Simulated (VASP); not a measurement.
Crystal: CSO.

```
S O C
1.0
     2.60072   -3.62786    0.00000
     2.60072    3.62786    0.00000
    -0.93099    0.00000    4.14162
S O C
1 1 1
Direct
  0.31168 0.31168 0.99850
  0.78374 0.78374 0.43643
  0.58039 0.58039 0.24835
```

The cell comes from a database or a generator and needn't be the stable form of this composition.

* Program: VASP 6.6.1
* Task: single point
* Functional: PBE
* Potentials or basis: VASP PAW PBE potentials, release 64 (S, O, C)
* Cutoff: 520 eV
* k mesh: 7 × 7 × 7
* Occupations: fermi-dirac, width 0.05 eV
* Spin: no spin polarisation

On this cell: pressure 0.2 GPa; largest force 0.074 eV/Å; band gap on the k mesh 4.92 eV, indirect (least direct gap 5.00 eV).

The same run follows on a disturbed copy (atoms moved at random, drawn with an rms of 0.05 Å):

```
S O C
1.0
     2.60072   -3.62786    0.00000
     2.60072    3.62786    0.00000
    -0.93099    0.00000    4.14162
S O C
1 1 1
Direct
  0.31278 0.30997 0.98985
  0.78950 0.78053 0.42824
  0.58796 0.58419 0.26427
```

Problem. What does the disturbed cell give?

Solution. The energy moves by +107.0 meV/atom; pressure 2.8 GPa; largest force 9.221 eV/Å; band gap on the k mesh 4.57 eV, indirect (least direct gap 4.64 eV).

Forces in eV/Å, atoms in the order of the input:
```
S    1.552  0.026  1.840
O    5.185 -0.067  4.456
C   -6.737  0.041 -6.296
```

Stress tensor (GPa, compression positive):
```
 6.14 -0.19  3.65
-0.19 -0.04 -0.16
 3.65 -0.16  2.22
```

Caveats: the standard files for N, O and F lose accuracy on very short bonds; an odd mesh through Γ misses points on the zone boundary, where band edges often lie.

Run times: of two timed runs behind this (PBE single point; inputs of 3 atoms), the shorter took 2.6 min of wall time and the longer 4.5 min, on one MPI rank of AMD EPYC 7R43 (Zen 3). Launch command: `mpirun -np 1 vasp_std > vasp.out`. The hosts were shared with other jobs.
